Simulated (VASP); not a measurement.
Runs of VASP 6.6.1 on ZrSnTe. Symmetry: P4/nmm, No. 129, tetragonal system. The conventional cell has a = 4.097 Å, b = 4.097 Å, c = 8.786 Å, α = 90.00°, β = 90.00°, γ = 90.00°. Te (site symmetry 4mm) has 5 Zr at 3.07 to 3.13 Å as nearest neighbours. Sn (site symmetry -4m2) has 4 Sn at 2.90 Å and 4 Zr at 3.09 Å as nearest neighbours. Zr (site symmetry 4mm) has 5 Te at 3.07 to 3.13 Å and 4 Sn at 3.09 Å as nearest neighbours. The cell comes from a database or a generator and needn't be the stable form of this composition.

```tsv
U	gap on the mesh (eV)	pressure (GPa)	relaxed volume (Å³/atom)	largest force (eV/Å)
Zr d U = 2 eV	none	-0.1	23.58	0.01
Zr d U = 4 eV	none	0.0	(a)	0.02
Zr d U = 3 eV	none	-0.1	23.79	0.01
Zr d U = 8 eV	none	0.0	(b)	0.02
Zr d U = 5 eV	none	0.0	24.20	0.01
```

Alike in all rows: task relaxation of cell and atoms; level LDA+U; potentials or basis VASP PAW LDA potentials, release 64 (Te, Sn_d, Zr_sv); no spin polarisation; cell relaxed; k mesh 5 × 5 × 3; cutoff (eV) 600; smearing fermi-dirac 0.05 eV.

**Question.** Fill in the values left out.

**Answer.** (a) 23.97; (b) 24.86.

Caveats: U without spin polarisation on a metal has little footing; the U is typed as a test and isn't derived for this compound.

A k mesh can miss the band edges, and the runs leave out spin-orbit coupling on Sn, Te, Zr.

A gap of «none» marks a metal or a gap under the smearing width.

Timing: 5 timed runs behind this (LDA+U cell relaxation; inputs of 6 atoms) needed 3.2 to 6.2 min of wall time each (median 5.4 min), on one MPI rank of Intel Xeon Platinum 8488C (Sapphire Rapids). Launch command: `mpirun -np 1 vasp_std > vasp.out`. The hosts were shared with other jobs, which can slow a run.
